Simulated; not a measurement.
# Mn3Al: magnetic order and moments

The task here is to estimate one member of a computed series from the others.

Program: an electronic-structure code. Level of theory: DFT PBEsol, scalar-relativistic, plane waves, PAW. These are calculated values, not measurements.

1 further run of the same task is left out (set aside as unsound or not needed). Runs told in other sessions of the task aren't counted.

### The system as given

Symmetry: Fm-3m, No. 225, cubic system. Conventional cell: a = 5.716 Å, b = 5.716 Å, c = 5.716 Å, α = 90.00°, β = 90.00°, γ = 90.00°. Mn (site symmetry -43m) is surrounded by 4 Al at 2.48 Å and 4 Mn at 2.48 Å. Mn (site symmetry m-3m) is surrounded by 8 Mn at 2.48 Å. Al (site symmetry m-3m) is surrounded by 8 Mn at 2.48 Å.

As a file:

```cif
data_structure
_symmetry_space_group_name_H-M 'Fm-3m'
_symmetry_Int_Tables_number 225
_cell_length_a 5.7161
_cell_length_b 5.7161
_cell_length_c 5.7161
_cell_angle_alpha 90.000
_cell_angle_beta 90.000
_cell_angle_gamma 90.000
_cell_volume 186.76
loop_
_atom_site_label
_atom_site_type_symbol
_atom_site_symmetry_multiplicity
_atom_site_Wyckoff_symbol
_atom_site_fract_x
_atom_site_fract_y
_atom_site_fract_z
_atom_site_occupancy
Mn1 Mn 8 c 0.25000 0.25000 0.75000 1
Mn2 Mn 4 a 0.00000 0.00000 0.00000 1
Al1 Al 4 b 0.50000 0.00000 0.00000 1
```

The structure comes from the Materials Project (structure only); it is used as listed.

### The base input

Input file input.yaml:

```yaml
crystal:
  lattice:
    - [0.0, 2.858028, 2.858028]
    - [2.858028, 0.0, 2.858028]
    - [2.858028, 2.858028, 0.0]
  atoms:
    - { symbol: Mn, position: [0.75, 0.75, 0.75], spin: 1.05 }
    - { symbol: Mn, position: [0.25, 0.25, 0.25], spin: 1.05 }
    - { symbol: Mn, position: [0.0, 0.0, 0.0], spin: 0.97 }
    - { symbol: Al, position: [0.5, 0.5, 0.5] }
basis:
  ecutwfc: 420
kpoints:
  mp_grid: { grid: [12, 12, 12] }
hamiltonian:
  xc: pbesol
scf:
  occupations: { method: gaussian, width: 0.1 }
output:
  forces: true
  stress: true
  eigenvalues: true
  populations: true
magnetization:
  spin_polarized: true
```

Its results, from an earlier run: -3032.8070 eV/atom at zero smearing, pressure -2.70 GPa, largest force 0.000 eV/Å, no gap on the mesh, site moments Mn -1.14 (×2), Mn +2.31 μB, in 23 SCF cycles and 2.8 min.

The first run:

Input file input.yaml:

```yaml
crystal:
  lattice:
    - [0.0, 2.858028, 2.858028]
    - [2.858028, 0.0, 2.858028]
    - [2.858028, 2.858028, 0.0]
  atoms:
    - { symbol: Mn, position: [0.75, 0.75, 0.75] }
    - { symbol: Mn, position: [0.25, 0.25, 0.25] }
    - { symbol: Mn, position: [0.0, 0.0, 0.0] }
    - { symbol: Al, position: [0.5, 0.5, 0.5] }
basis:
  ecutwfc: 420
kpoints:
  mp_grid: { grid: [12, 12, 12] }
hamiltonian:
  xc: pbesol
scf:
  occupations: { method: gaussian, width: 0.1 }
  lower_state_search: "off"
output:
  forces: true
  stress: true
  eigenvalues: true
```

On the command line:

```console
$ dft run input.yaml --threads 1 --pin off --max-ram 2560MiB --backend cpu --events-out ev --progress --plain --runs-dir out
```

Among the steps run: Start: no spin polarisation; Start: ferromagnetic; Start: large parallel starting moments; Start: ferrimagnetic in the cell, signs ++-; Start: ferrimagnetic in the cell, signs +-+; Start: antiferromagnetic, doubled cell, propagation vector (0, 0, 1/2); Magnetic start: antiferromagnetic, doubled cell, propagation vector (0, 1/2, 1/2); Start: small parallel starting moments.

One table of the session follows, with a row left open; its other results are not shown here.

It belongs to the step «The magnetic starts in order of energy». 

```
                                                            start  energy above the lowest (meV/atom)  pressure (GPa)
                             ferrimagnetic in the cell, signs ++-                                0.00            -2.7
  antiferromagnetic, doubled cell, propagation vector (0, 0, 1/2)                                   ?               ?
antiferromagnetic, doubled cell, propagation vector (0, 1/2, 1/2)                                39.4            -7.0
                                                    ferromagnetic                                49.6            -9.2
                                  large parallel starting moments                                49.6            -9.2
                             ferrimagnetic in the cell, signs +-+                                49.6            -9.2
                                  small parallel starting moments                                49.6            -9.2
                                                          no spin                                67.2           -12.8
```

Estimate the missing values for antiferromagnetic, doubled cell, propagation vector (0, 0, 1/2).

**Answer.** energy above the lowest (meV/atom): 35.4; pressure (GPa): -4.8. In the column «energy above the lowest (meV/atom)» it lies between ferrimagnetic in the cell, signs ++- (0.00) and antiferromagnetic, doubled cell, propagation vector (0, 1/2, 1/2) (39.4).

Limits of these values: Warnings in the runs' records: seeded moment not kept, given order left.

Time and hardware: 9 of the runs behind this (PBEsol single point; inputs of 4 to 8 atoms) needed 4 s to 2.1 min of wall time each (median 22 s), on one thread of Intel Xeon 6975P-C (Granite Rapids). The hosts were shared, and the program was a development build.
